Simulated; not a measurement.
CsAu, DFT, PBEsol, all-electron PAW with datasets made for the crystal, scalar-relativistic, run on 1 thread of Arm Neoverse V2 on a shared host.

Structure: COD 1517937, as refined from experiment and not relaxed. The listed cell was then made from it by scaling, straining or moving an atom.

Command: `dft run input.yaml --threads 1 --pin off --max-ram 3072MiB --backend cpu --events-out ev --progress --plain --runs-dir out`

```yaml
crystal:
  lattice:
    - [4.258, 0.0, 0.0]
    - [0.0, 4.258, 0.0]
    - [0.0, 0.0, 4.30058]
  atoms:
    - { symbol: Cs, position: [0.5, 0.5, 0.5] }
    - { symbol: Au, position: [0.0, 0.0, 0.0] }
kpoints:
  mp_grid: { grid: [10, 10, 10] }
scf:
  occupations: { method: fermi_dirac, width: 0.05 }
hamiltonian:
  xc: pbesol
  pseudopotentials: { kind: all_electron, datasets: crystal }
output:
  forces: true
  stress: true
  eigenvalues: true
  efg: { contact_densities: true }
```

(1) How large is the problem that the program sets up?

(2) Estimate the wall time and the peak memory.

(3) And the same cell and mesh by PAW (frozen-core files), asked for forces, stress, eigenvalues, efg, write_density, write_potential, elf, on the same hardware?

Results:

(1) 126 irreducible k-points, 683 plane waves at Γ, 14 bands.

(2) 16 s of wall time for 9 SCF iterations, with a peak of 0.74 GiB. Times on shared machines scatter by tens of per cent.

(3) 13 s, peak memory 0.5 GiB.
